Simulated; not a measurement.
# GdNiSn: a single-point run

Wanted: a converged single-point run for GdNiSn, and a check of what comes out. The structure is shown as the input types it.

Computed with an electronic-structure code (Kohn-Sham DFT, with the functional, basis and potentials that each input names, unless a step's input says otherwise).

9 further runs of the same task are left out: 5 that didn't finish, 4 set aside as unsound or not needed. Runs told in other sessions of the task aren't counted.

## 1. The system as given

Symmetry: Pnma, No. 62, orthorhombic system. Conventional cell: a = 7.251 Å, b = 4.514 Å, c = 7.696 Å, α = 90.00°, β = 90.00°, γ = 90.00°. Gd (site symmetry m) is surrounded by 6 Ni at 3.00 to 3.37 Å and 6 Sn at 3.16 to 3.25 Å. Ni (site symmetry m) is surrounded by 4 Sn at 2.62 to 2.80 Å and 3 Gd at 3.00 to 3.10 Å. Sn (site symmetry m) is surrounded by 4 Ni at 2.62 to 2.80 Å.

As a file:

```cif
data_structure
_symmetry_space_group_name_H-M 'Pnma'
_symmetry_Int_Tables_number 62
_cell_length_a 7.2514
_cell_length_b 4.5142
_cell_length_c 7.6957
_cell_angle_alpha 90.000
_cell_angle_beta 90.000
_cell_angle_gamma 90.000
_cell_volume 251.92
loop_
_atom_site_label
_atom_site_type_symbol
_atom_site_symmetry_multiplicity
_atom_site_Wyckoff_symbol
_atom_site_fract_x
_atom_site_fract_y
_atom_site_fract_z
_atom_site_occupancy
Gd1 Gd 4 c 0.51631 0.75000 0.69908 1
Ni1 Ni 4 c 0.20090 0.25000 0.58570 1
Sn1 Sn 4 c 0.81474 0.25000 0.58640 1
```

## 2. Input and run

The input, input.yaml:

```yaml
crystal:
  lattice:
    - [7.2514037022, 0.0, 0.0]
    - [0.0, 4.514227743, 0.0]
    - [0.0, 0.0, 7.6957172972]
  atoms:
    - { symbol: Gd, position: [0.5163098065, 0.75, 0.6990832676], spin: 7.66 }
    - { symbol: Gd, position: [0.0163098065, 0.75, 0.8009167324], spin: 7.66 }
    - { symbol: Gd, position: [0.9836901935, 0.25, 0.1990832676], spin: 7.66 }
    - { symbol: Gd, position: [0.4836901935, 0.25, 0.3009167324], spin: 7.66 }
    - { symbol: Ni, position: [0.200899785, 0.25, 0.5856995197] }
    - { symbol: Ni, position: [0.700899785, 0.25, 0.9143004803] }
    - { symbol: Ni, position: [0.299100215, 0.75, 0.0856995197] }
    - { symbol: Ni, position: [0.799100215, 0.75, 0.4143004803] }
    - { symbol: Sn, position: [0.8147396632, 0.25, 0.5863973756] }
    - { symbol: Sn, position: [0.3147396632, 0.25, 0.9136026244] }
    - { symbol: Sn, position: [0.6852603368, 0.75, 0.0863973756] }
    - { symbol: Sn, position: [0.1852603368, 0.75, 0.4136026244] }
basis:
  ecutwfc: 420
kpoints:
  mp_grid: { grid: [6, 8, 4] }
hamiltonian:
  xc: pbe
  hubbard: { sites: [{ species: Gd, l: g, u_eff: 4.0 }] }
scf:
  occupations: { method: gaussian, width: 0.05 }
  lower_state_search: "off"
  max_iter: 60
output:
  forces: true
  eigenvalues: true
  stress: true
magnetization:
  spin_polarized: true
```

On the command line:

```console
dft run input.yaml --threads 8 --pin off --max-ram 14336MiB --backend cpu --events-out ev --progress --plain --runs-dir out
```

The program printed:

```text
Error: YAML parse error: error: line 25 column 12: hamiltonian.hubbard: unknown variant `g`, expected one of `s`, `p`, `d`, `f`
  --> <input>:25:12
   |
23 | hamiltonian:
24 |   xc: pbe
25 |   hubbard: { sites: [{ species: Gd, l: g, u_eff: 4.0 }] }
   |            ^ hamiltonian.hubbard: unknown variant `g`, expected one of `s`, `p`, `d`, `f`
26 | scf:
27 |   occupations: { method: gaussian, width: 0.05 }
   |
```

Wall time 0.03 s (8 threads of AMD EPYC 7R43 (Zen 3), shared host); peak memory 0.03 GiB.

## 3. What went wrong

The run ended at the input check. It says: «line 25 column 12: hamiltonian.hubbard: unknown variant `g`, expected one of `s`, `p`, `d`, `f`»

The suspect setting: hamiltonian.hubbard.sites is [{species: Gd, l: g, u_eff: 4.0}]. There is no such shell to put a U on.

Fix: put U on an open d or f shell that is present, or remove it.

## 4. Results

| quantity | value |
| --- | --- |
| ending | refused |
| cause | U on a missing shell |

In words: No usable result came of this run.
